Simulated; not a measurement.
**Stress against strain in AlN**

```
CELL_PARAMETERS angstrom
3.11100 0.00000 0.00000
-1.55550 2.69421 0.00000
0.00000 0.00000 4.97800
ATOMIC_POSITIONS crystal
Al 0.33333 0.66667 0.00000
Al 0.66667 0.33333 0.50000
N 0.33333 0.66667 0.38500
N 0.66667 0.33333 0.88500
```

Atom numbers follow the list: Al1, Al2, N3, N4.

The cell is COD entry 9008860, as deposited and not checked against the literature; nothing was relaxed.

Computed with DFT, PBEsol, all-electron LAPW, scalar-relativistic.

The runs use a Γ-centred 11×11×6 k mesh, Fermi–Dirac smearing of 0.02 eV, basis error target 1 meV/atom, no spin polarisation.

The strain is applied along the Cartesian axes of the cell as listed (the other components stay zero). Fractional coordinates are held (clamped ions).

σ is the change of stress from the unstrained cell, whose pressure is 0.42 GPa (positive in compression); in σ tension is positive, so slopes are stress–strain coefficients at that pressure.

Only quantities that a quadratic follows smoothly over the whole series are listed; rougher ones are left out.

```
    εzz  σzz (GPa)  σxx (GPa)
-0.0300     -14.37      -2.23
-0.0200      -9.20      -1.44
 0.0000       0.00       0.00
 0.0100       4.09       0.66
 0.0200       7.86       1.28
 0.0300      11.34       1.86
```

Fit the series and read off the stiffness at zero strain.

Least-squares fits y = p0 + p1 x + p2 x² to the rows give σzz (GPa): p1 = 428, p2 = -1700; σxx (GPa): p1 = 68.1, p2 = -210. So C33 = 428 GPa and C13 = 68 GPa, for these axes.

One run, at εzz = -0.0100, is withheld. Predict its row.

The fits give -4.45, -0.70; the run gave -4.42, -0.70.

Time and hardware: 7 timed runs behind this (inputs of 4 atoms) took 38 to 65 s of wall time each (median 39 s), on one thread of Arm Neoverse V1 or Arm Neoverse V2. Launch command: `dft run input.yaml --threads 1 --pin off --max-ram 6144MiB --backend cpu --events-out ev --progress --plain --runs-dir out`. The hosts were shared, and the program was a development build.
